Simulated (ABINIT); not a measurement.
# ZnGeAs2 in ABINIT: tuning solver

ZnGeAs2:

```
As Ge Zn
1.0
    -2.83500    2.83500    5.57500
     2.83500   -2.83500    5.57500
     2.83500    2.83500   -5.57500
As Ge Zn
4 2 2
Cartesian
  1.4175 -1.3381 4.1813
  1.3381 1.4175 6.9688
  1.4175 4.1731 -1.3937
  1.4969 1.4175 1.3938
  2.8350 0.0000 2.7875
  0.0000 0.0000 5.5750
  0.0000 2.8350 2.7875
  0.0000 0.0000 0.0000
```

* Program: ABINIT 10.8.3 (patched build)
* Task: single point
* Functional: PBE
* Potentials or basis: JTH PAW PBE v2.0
* Cutoff: 599 eV
* k mesh: 4 × 4 × 4
* Occupations: fermi-dirac, width 0.1 eV
* Spin: no spin polarisation

These are the settings of the first run; the series varies solver, with any setting tied to it.

Hardware: 8 MPI ranks on Arm Neoverse N1.

```
                                       solver  energy less the last converged row (meV/atom)  SCF cycles  wall time (s)
             band-by-band conjugate gradients                                           0.00          18            160
                                       LOBPCG                                           0.00          12            170
                          Chebyshev filtering                                           0.00          19            170
                       RMM-DIIS after 4 steps                                  not converged           -              -
conjugate gradients, no time-reversal storage                                           0.00          21            180
```

All choices that converged lie within noise of each other. These are single runs, one after another on one machine, so differences under about a fifth mean little.
